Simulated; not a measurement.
# Ti₂CS: competing structures

These are results of DFT PBE, scalar-relativistic, plane waves, PAW, not measurements. All cells share a 420 eV cutoff and Γ-centred k meshes spaced at most 0.3 Å⁻¹ (0.19 for metals, 2π included).

All energies are static (0 K, no zero-point motion). The comparison covers the computed candidates alone. For metals, differences of a few meV/atom aren't resolved. No run is spin-polarised.

```json
{"#": "1", "started from": "database cell", "space group": "P6_3/mmc (No. 194)", "atoms": "8", "V (Å³/atom)": "12.5", "ΔE (meV/atom)": "0", "gap on mesh (eV)": "0.00"}
{"#": "2", "started from": "sites of a reported LiRhO2 cell", "space group": "R-3m (No. 166)", "atoms": "4", "V (Å³/atom)": "12.7", "ΔE (meV/atom)": "102", "gap on mesh (eV)": "0.00"}
{"#": "3", "started from": "sites of a reported LaMg2Ni cell, changed", "space group": "Cmcm (No. 63)", "atoms": "8", "V (Å³/atom)": "14.2", "ΔE (meV/atom)": "714", "gap on mesh (eV)": "0.00"}
```

The lowest structure: Space group P6_3/mmc (No. 194), hexagonal, a = 3.203 Å, c = 11.260 Å. Ti has 3 C at 2.16 Å; C is coordinated by 6 Ti at 2.16 Å; around S lie 6 Ti at 2.51 Å. Its energy against the elements is -1.27 eV/atom. Energies over the elements count from the lowest elemental structures computed at the same level, with no empirical corrections.

```
Ti C S
1.0
     3.20308    0.00000    0.00000
    -1.60154    2.77395    0.00000
     0.00000    0.00000   11.26033
Ti C S
4 2 2
Direct
  0.33333 0.66667 0.09912
  0.66667 0.33333 0.59912
  0.33333 0.66667 0.40088
  0.66667 0.33333 0.90088
  0.00000 0.00000 0.00000
  0.00000 0.00000 0.50000
  0.66667 0.33333 0.25000
  0.33333 0.66667 0.75000
```

The second: Space group R-3m (No. 166), trigonal, a = 3.224 Å, c = 16.992 Å. Ti has 3 C at 2.16 Å; C has 6 Ti at 2.16 Å; around S lie 6 Ti at 2.55 Å.

Run times: 10 of the runs behind this (inputs of 2 to 32 atoms) took 2.5 s to 4.2 min of wall time each (median 57 s), on 1 to 10 threads of various Arm Neoverse and Intel Xeon processors (where recorded). Launch command of the longest: `dft run input.yaml --threads 1 --pin off --max-ram 2560MiB --backend cpu --events-out ev --progress --plain --runs-dir out`. Some hosts were shared, and the program was a development build.
